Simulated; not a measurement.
## Yb on a Cd site in CdTe: two starts of the same cell (charge +1)

Level of theory: PBE+U (Yb 6 eV), collinear spin, scalar-relativistic; plane waves to 420 eV (PAW set soft_2), k-mesh 2×2×2 shifted by half a step.

The host crystal:

```
CELL_PARAMETERS angstrom
0.00000 3.31002 3.31002
3.31002 0.00000 3.31002
3.31002 3.31002 0.00000
ATOMIC_POSITIONS crystal
Cd 0.00000 0.00000 0.00000
Te 0.25000 0.25000 0.25000
```

The dopant sits at (0.000, 0.000, 0.000) in fractions of that cell, in a supercell of 32 atoms (matrix rows [[-1,-1,3],[-1,-1,-1],[3,-1,-1]]). Both runs start Yb with the same moment, and its neighbours at different places; then the atoms relax.

```
                            start  starting moment on Yb (μB)  final moment along the start's (μB)  moment of the cell (μB)  4f electrons (Löwdin, with covalent weight)  nearest neighbours (Å)  gap on the mesh (eV)  carrier in a band of the host
 first (3.04 Å to the neighbours)                           1                                 0.02                     0.94                                         14.0            4 Te at 3.06                  0.00                            yes
second (3.16 Å to the neighbours)                           1                                 0.02                     0.94                                         14.0            4 Te at 3.06                  0.00                            yes
```

Which start ends lower?

Neither: both end within 0.01 eV.

Caveats: a carrier lies in a band of the host or at its edge, so the energy may hold band filling; bands were filled unevenly over the k points at some point of the run; open f or d shells may hold a state above the lowest; the supercell is small; the atoms kept the symmetry of the start, so a distorted state could lie lower.

Timing: 7 of the runs behind this took 1.5 s to 3.6 min of wall time each (median 15 s), on 8 threads of Arm Neoverse V2. Of these: PBE cell relaxation (2 atoms), 2 s; PBE phonon run, 11 s; PBE single point (32 atoms), 15 s; PBE+U relaxation (3 runs, 32 atoms), 1.7 to 3.6 min each. Launch command: `dft run input.yaml --threads 8 --pin off --max-ram 16384MiB --backend cpu --events-out ev --progress --plain --runs-dir out`. The times give a sense of scale, and aren't a controlled comparison. The machines were shared with other jobs. The program was a development build.
